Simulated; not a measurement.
CaH12Br2O6: field gradients at two levels of theory

Cell: a measured structure from the Crystallography Open Database (COD), ions relaxed with PBE at fixed cell.

Space group P321 (No. 150); a = 8.1640, c = 4.0160 Å, γ = 120.00°.

```
site  Wyckoff  site symmetry       x       y       z
  Ca       1a            32.  0.0000  0.0000  0.0000
  H2       6g              1  0.7739  0.1093  0.4796
  H8       6g              1  0.4209  0.0972  0.9053
  Br       2d            3..  0.3333  0.6667  0.4113
 O16       3f            .2.  0.7934  0.0000  0.5000
 O19       3e            .2.  0.2996  0.0000  0.0000
```

One atom of each set is listed.

First run. The numbers come from a DFT calculation (PBE, plane waves and PAW, scalar-relativistic, 420 eV cutoff, Γ-centred 4×4×6 k-points, Fermi–Dirac smearing 0.02 eV).

```tsv
site	V_zz (10²¹ V/m²)	η
Ca	0.53	0.00
H2	3.59	0.10
H8	3.58	0.14
Br	-7.86	0.00
O16	-13.43	0.78
O19	-14.97	0.70
```

Second run. The same atoms and settings, except that the gradients are read without the response of the frozen cores to their surroundings (frozen_core: stored), which the first run includes.

(1) What does the second run give?

## Answers

(1) 

```
site    V_zz     η  change of V_zz
  Ca    0.54  0.00           +0.01
  H2    3.59  0.10            0.00
  H8    3.58  0.14            0.00
  Br   -7.50  0.00           +0.36
 O16  -13.79  0.78           -0.36
 O19  -15.38  0.70           -0.41
```

The largest change of V_zz is on O19, from -14.97 to -15.38. In per cent, |V_zz| changes by +1 on Ca, 0 on H, -5 on Br, +3 on O (all sites that start above 0.5).

The lattice is static: at room temperature water may turn and average the couplings of its hydrogen.

Of two timed runs behind this (inputs of 21 atoms), the shorter took 44 s of wall time and the longer 1.7 min, on one thread of AMD EPYC 7R43 (Zen 3). Launch command: `dft run input.yaml --threads 1 --pin off --max-ram 2560MiB --backend cpu --events-out ev --progress --plain --runs-dir out`. The hosts were shared with other jobs. The program was a development build.
